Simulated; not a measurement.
## SrO: what changed settings do

The reference input for the program (plane-wave DFT with PAW):

```yaml
crystal:
  lattice:
    - [0.0, 2.5837846888, 2.5837846888]
    - [2.5837846888, 0.0, 2.5837846888]
    - [2.5837846888, 2.5837846888, 0.0]
  atoms:
    - { symbol: Sr, position: [0.5, 0.5, 0.5] }
    - { symbol: O, position: [0.0, 0.0, 0.0] }
basis:
  ecutwfc: 420
kpoints:
  mp_grid: { grid: [6, 6, 6] }
hamiltonian:
  xc: pbe
scf:
  occupations: { method: gaussian, width: 0.1 }
output:
  forces: true
  stress: true
  eigenvalues: true
```

Command:

```bash
dft run input.yaml --threads 1 --pin off --max-ram 1331MiB --backend cpu --events-out ev --progress --plain --runs-dir out
```

The run converges in 7 SCF iterations on 16 irreducible k-points: pressure 1.39 GPa, gap on the sampled k-points 3.32 eV.

These settings were drawn at random to show what each does; none of the numbers is a converged property of the crystal. Each trial's input is given as a difference from the reference's; energies are extrapolated to zero smearing where there is one, and pressure is positive in compression. Charged cells sit in a uniform background, and their pressures hang on that convention.

Trial 1:

```diff
 basis:
-  ecutwfc: 420
+  ecutwfc: 280
 scf:
-  occupations: { method: gaussian, width: 0.1 }
+  occupations: { method: fixed }
```

What does the program give?

The run converges in 6 SCF iterations on 16 irreducible k-points: energy 394 meV per atom above the reference, pressure 0.78 GPa, gap on the sampled k-points 3.28 eV. It warns that the cutoff lies under the recommended one, 420 eV for these potentials.

Trial 2:

```diff
 basis:
-  ecutwfc: 420
+  ecutwfc: "20 Ha"
 kpoints:
-  mp_grid: { grid: [6, 6, 6] }
+  mp_grid: { kspacing: 0.57 }
 hamiltonian:
+  hubbard: { sites: [{ species: O, l: p, u_eff: 5.6 }] }
 scf:
+  lower_state_search: standard
+  n_extra_bands: 8
+  mixing: { algorithm: anderson, ndim: 12 }
+  initial_density: { chi_scale: 0, normalization: atom }
+  max_iter: 88
```

What does the program give?

The run converges in 9 SCF iterations on 8 irreducible k-points: pressure -0.67 GPa, gap on the sampled k-points 4.91 eV. Under a U the state reached may not be the lowest.

Trial 3:

```diff
+total_charge: 0.5
 kpoints:
-  mp_grid: { grid: [6, 6, 6] }
+  mp_grid: { grid: [1, 3, 3], shift: [0.25, 0.25, 0.25] }
 hamiltonian:
+  hubbard: { sites: [{ species: O, l: p, u_eff: 7.6 }] }
+  dispersion: d2
 scf:
+  mixing: { beta: 0.33, ndim: 1, preconditioner: local_kerker, q_tf: 1.2 }
+  initial_density: { chi_scale: 0, normalization: atom }
+  max_iter: 71
```

How does this run end?

The program refuses the input:

```text
Error: YAML parse error: error: line 17 column 15: hamiltonian.dispersion: `d2` is not `none`, `rvv10`, `d3bj`, `d3bjatm`, `d4` or a map `{method: …, s8: …, a1: …, a2_bohr: …}` (numbers without units, a2 in bohr) or `{method: …, functional: …}`
```

Next try, with these keys changed back:

```diff
 hamiltonian:
-  dispersion: d2
```

The run converges in 64 SCF iterations on 6 irreducible k-points: pressure 17.19 GPa (with the neutralising background of the charged cell), no gap. It warns that the count of filled bands differs between k-points; that the mesh lowers the symmetry.

Trial 4:

```diff
+total_charge: -1
-basis:
-  ecutwfc: 420
+basis: {}
 kpoints:
-  mp_grid: { grid: [6, 6, 6] }
+  mp_grid: { grid: [2, 2, 2], shift: [0, 0, 0.5] }
 hamiltonian:
-  xc: pbe
+  xc: revpbe
```

What happens?

The run converges in 7 SCF iterations on 2 irreducible k-points: pressure -25.67 GPa (with the neutralising background of the charged cell), no gap. It warns that the mesh lowers the symmetry.

Trial 5:

```diff
 basis:
-  ecutwfc: 420
+  ecutwfc: "41 Ry"
 kpoints:
-  mp_grid: { grid: [6, 6, 6] }
+  mp_grid: { kspacing: 1.2 }
 hamiltonian:
-  xc: pbe
+  xc: r2scan
+  hubbard: { sites: [{ species: O, l: p, u_eff: 1.1 }] }
 scf:
+  eigensolver: { real_solve: false }
+  max_iter: 80
+  convergence: { dr2_threshold: "1e-10 eV" }
+accuracy: low
```

How does this run end?

The run converges in 9 SCF iterations on 3 irreducible k-points: pressure -0.44 GPa, gap on the sampled k-points 3.92 eV.

Trial 6:

```diff
 kpoints:
-  mp_grid: { grid: [6, 6, 6] }
+  mp_grid: { grid: [2, 2, 2] }
 hamiltonian:
+  dispersion: none
```

What happens?

The run converges in 6 SCF iterations on 3 irreducible k-points: pressure 1.74 GPa, gap on the sampled k-points 3.12 eV.

Trial 7:

```diff
 kpoints:
-  mp_grid: { grid: [6, 6, 6] }
+  mp_grid: { kspacing: 0.48 }
 hamiltonian:
-  xc: pbe
+  xc: pbesol
+  dispersion: d4
 scf:
+  lower_state_search: "off"
```

What happens?

The run converges in 6 SCF iterations on 10 irreducible k-points: pressure -3.30 GPa, gap on the sampled k-points 3.40 eV.

Trial 8 (origin moved):

```diff
 crystal:
   atoms:
-    - { symbol: Sr, position: [0.5, 0.5, 0.5] }
-    - { symbol: O, position: [0.0, 0.0, 0.0] }
+    - { symbol: Sr, position: [0.893, 0.84, 0.843] }
+    - { symbol: O, position: [0.393, 0.34, 0.343] }
 kpoints:
-  mp_grid: { grid: [6, 6, 6] }
+  mp_grid: { grid: [3, 5, 4], shift: [0.25, 0.25, 0.25] }
+  band_path: { path: [[0, 0, 0], [0.5, 0, 0], [0.5, 0.5, 0.5]], npoints: 8 }
 scf:
+  n_extra_bands: 2
```

What does the program give?

The run converges in 7 SCF iterations on 60 irreducible k-points: energy 0.08 meV per atom below the reference, pressure 1.38 GPa, gap on the sampled k-points 3.66 eV. It warns that the mesh lowers the symmetry.

Trial 9 (volume scaled):

```diff
 crystal:
   lattice:
-    - [0.0, 2.5837846888, 2.5837846888]
-    - [2.5837846888, 0.0, 2.5837846888]
-    - [2.5837846888, 2.5837846888, 0.0]
+    - [0.0, 2.5220322546, 2.5220322546]
+    - [2.5220322546, 0.0, 2.5220322546]
+    - [2.5220322546, 2.5220322546, 0.0]
   atoms:
-    - { symbol: Sr, position: [0.5, 0.5, 0.5] }
+    - { symbol: Sr, position: [0.5, 0.5, 0.5], spin: -1.0 }
 basis:
-  ecutwfc: 420
+  ecutwfc: "17 Ry"
 kpoints:
-  mp_grid: { grid: [6, 6, 6] }
+  mp_grid: { kspacing: 0.79 }
+  band_path: { path: [[0, 0, 0], [0.5, 0, 0], [0.5, 0.5, 0.5]], npoints: 4 }
 scf:
+  lower_state_search: "off"
+  mixing: { beta: 0.053, preconditioner: ldos }
+  initial_density: { chi_scale: 0, normalization: atom }
+  eigensolver: { kind: davidson, full_accuracy: true }
+  convergence: { dr2_threshold: "1e-3 eV" }
+  max_iter: 99
 output:
+  populations: true
+magnetization:
+  spin_polarized: true
```

What does the program give?

The run converges in 22 SCF iterations on 4 irreducible k-points: energy 1.59 eV per atom above the reference, pressure 12.16 GPa (unreliable at so low a cutoff), gap on the sampled k-points 3.80 eV, cell moment 0.00 μB. It warns that the cutoff lies under the recommended one, 420 eV for these potentials; that the SCF threshold is loose for the forces; that the starting moments were lost; that the SCF threshold is loose for the stress.

Trial 10 (volume scaled):

```diff
 crystal:
   lattice:
-    - [0.0, 2.5837846888, 2.5837846888]
-    - [2.5837846888, 0.0, 2.5837846888]
-    - [2.5837846888, 2.5837846888, 0.0]
+    - [0.0, 2.4134715844, 2.4134715844]
+    - [2.4134715844, 0.0, 2.4134715844]
+    - [2.4134715844, 2.4134715844, 0.0]
 kpoints:
-  mp_grid: { grid: [6, 6, 6] }
+  mp_grid: { kspacing: 0.76 }
 scf:
-  occupations: { method: gaussian, width: 0.1 }
+  occupations: { method: fixed }
+  lower_state_search: standard
+  convergence: { dr2_threshold: "1e-7 eV" }
+relax:
+  adjacent_minimum: "off"
+  f_tol: 0.06
+  max_steps: 5
+  cell: { fix: [shape] }
```

What happens?

It warns that the SCF threshold is loose for the stress. The run stops unconverged after 33 SCF iterations:

```text
Error: variable-cell relaxation did not converge after 6 `relax_step` rows, as none of its last 1 fresh-basis SCF(s) at a relaxed cell met both thresholds with a finite energy. The last misses `relax.cell.stress_tol`: largest allowed force component 1.46e-29 eV/Å (`relax.f_tol` 6.00e-2 eV/Å) …
```

Next try, with these keys changed back:

```diff
-relax:
-  adjacent_minimum: "off"
-  f_tol: 0.06
-  max_steps: 5
-  cell: { fix: [shape] }
```

The run converges in 6 SCF iterations on 4 irreducible k-points: energy 286 meV per atom above the reference, pressure 30.94 GPa, gap on the sampled k-points 3.68 eV. It warns that the SCF threshold is loose for the stress.

Trial 11:

```diff
+total_charge: -2
 basis:
-  ecutwfc: 420
+  ecutwfc: 500
 kpoints:
-  mp_grid: { grid: [6, 6, 6] }
+  mp_grid: { grid: [6, 3, 1] }
 hamiltonian:
-  xc: pbe
+  xc: r2scan
 scf:
+  n_extra_bands: 30
```

What happens?

The run converges in 10 SCF iterations on 10 irreducible k-points: pressure -42.38 GPa (with the neutralising background of the charged cell), no gap. It warns that the mesh lowers the symmetry.

Trial 12 (volume scaled):

```diff
 crystal:
   lattice:
-    - [0.0, 2.5837846888, 2.5837846888]
-    - [2.5837846888, 0.0, 2.5837846888]
-    - [2.5837846888, 2.5837846888, 0.0]
+    - [0.0, 2.5147797853, 2.5147797853]
+    - [2.5147797853, 0.0, 2.5147797853]
+    - [2.5147797853, 2.5147797853, 0.0]
 basis:
+  ecutrho_ratio: 4
 scf:
+  convergence: { dr2_threshold: "1e-5 eV" }
```

How does this run end?

The run converges in 6 SCF iterations on 16 irreducible k-points: energy 46.1 meV per atom above the reference, pressure 10.21 GPa, gap on the sampled k-points 3.27 eV. It warns that the SCF threshold is loose for the forces; that the SCF threshold is loose for the stress.

Cost: 14 of the runs behind this (inputs of 2 atoms; 1 unconverged or failed) lasted 0.95 to 5.8 s of wall time each (median 2.1 s), on one thread (processor not recorded). Of these: revPBE single point, 1.3 s; PBE single point (7 runs), 0.95 to 4.2 s each; PBEsol+D4 single point, 1.7 s; r2SCAN+U single point, 3.5 s; PBE+U single point (2 runs), 3 to 5 s each; r2SCAN single point, 5.8 s. The times give a sense of scale, and aren't a controlled comparison. The program was a development build.
